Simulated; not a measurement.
K: all-electron results

```
K
1.0
     0.00000    3.39187    3.39187
     3.39187    0.00000    3.39187
     3.39187    3.39187    0.00000
K
1
Direct
  0.00000 0.00000 0.00000
```

Structure from Materials Project entry mp-10157 (possibly hypothetical), not relaxed further.

Computed with DFT, r2SCAN, all-electron LAPW, scalar-relativistic.

The runs use a Γ-centred 11×11×11 k mesh, Fermi–Dirac smearing of 0.05 eV, basis error target 1 meV/atom, no spin polarisation.

```
Volume per atom       : 526.7 bohr³
Pressure at this cell : -0.5 kbar
```

Give the computed value. Density of states at the Fermi level (0.2 eV bin).

0.77 states/eV per cell.

Band gap: what does the calculation give?

none: with an odd electron count and no spin polarisation the bands can't all be full, a metal in this set-up (spin order or a larger cell could open a gap).

Cost: the run behind this needed 2.8 s of wall time on one thread of Intel Xeon Platinum 8488C (Sapphire Rapids). The host was shared, so the time is rough. The program was a development build.
